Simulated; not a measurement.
All numbers below come from an electronic-structure code, DFT PBE, scalar-relativistic, plane waves, PAW. Settings: cutoff 420 eV, Γ-centred meshes spaced at most about 0.3 Å⁻¹, and about 0.25 Å⁻¹ or finer for metals (2π included), Gaussian smearing. No spin polarisation.

Each guess is relaxed in cell and atoms at zero pressure, on a coarse mesh first where it starts far from rest and then on a converged one. The steps can't lower the symmetry of the start, but it can rise. Energies are static (0 K, no zero-point motion).

This guess for Li3Pb isn't its lowest structure:

```
Li Pb
1.0
     5.48168    0.00000    0.00000
     0.00000    5.48168    0.00000
     0.00000    0.00000    5.48168
Li Pb
6 2
Cartesian
  1.3704 2.7408 0.0000
  4.1113 2.7408 0.0000
  0.0000 1.3704 2.7408
  0.0000 4.1113 2.7408
  2.7408 0.0000 1.3704
  2.7408 0.0000 4.1113
  0.0000 0.0000 0.0000
  2.7408 2.7408 2.7408
```

Problem. Where does the relaxation end?

Solution. Pm-3n at 20.6 Å³/atom → Pm-3n (A15 type) at 19.4 Å³/atom. Conventional cell: a = 5.371 Å. Around Li lie 2 Li at 2.69 Å, 4 Pb at 3.00 Å and 8 Li at 3.29 Å; Pb has 12 Li at 3.00 Å.

Space group Pm-3n (No. 223). a = 5.371 Å, b = 5.371 Å, c = 5.371 Å, α = 90.00°, β = 90.00°, γ = 90.00°
```json
{"atom": "Li", "site": "6d", "symmetry": "-4m.2", "x": "0.2500", "y": "0.5000", "z": "0.0000"}
{"atom": "Pb", "site": "2a", "symmetry": "m-3.", "x": "0.0000", "y": "0.0000", "z": "0.0000"}
```

Problem. How far does this end lie above the lowest form of Li3Pb relaxed in the same way, and what is that form?

Solution. It lies 52 meV/atom above the lowest of the 7 forms computed, a structure that the Crystallography Open Database (COD) lists, of the BiF3 (D0_3) type. Space group Fm-3m (No. 225), cubic, a = 6.698 Å. Li on a site of symmetry m-3m is surrounded by 8 Li at 2.90 Å and 6 Pb at 3.35 Å; Li on a site of symmetry -43m is surrounded by 4 Li at 2.90 Å, 4 Pb at 2.90 Å and 6 Li at 3.35 Å; Pb is surrounded by 8 Li at 2.90 Å and 6 Li at 3.35 Å. That form has 18.8 Å³/atom and no gap on its mesh, nor has the guess's end. Counting all near atoms (those within 1.25 times the shortest distance at each site; a plus sign parts nearer from farther groups), the guess's end has Li 2+12, Pb 12 and the lowest form has Li 8+6, Pb 8+6. Shaken at random and relaxed again, the guess's end falls into a cell with space group R-3c (No. 167), 12 meV/atom lower, so it is a saddle point or a shallow minimum.

These runs have no spin–orbit coupling, which can matter for Pb. Some candidate types were left out of the draw beforehand, so a known form may be missing.
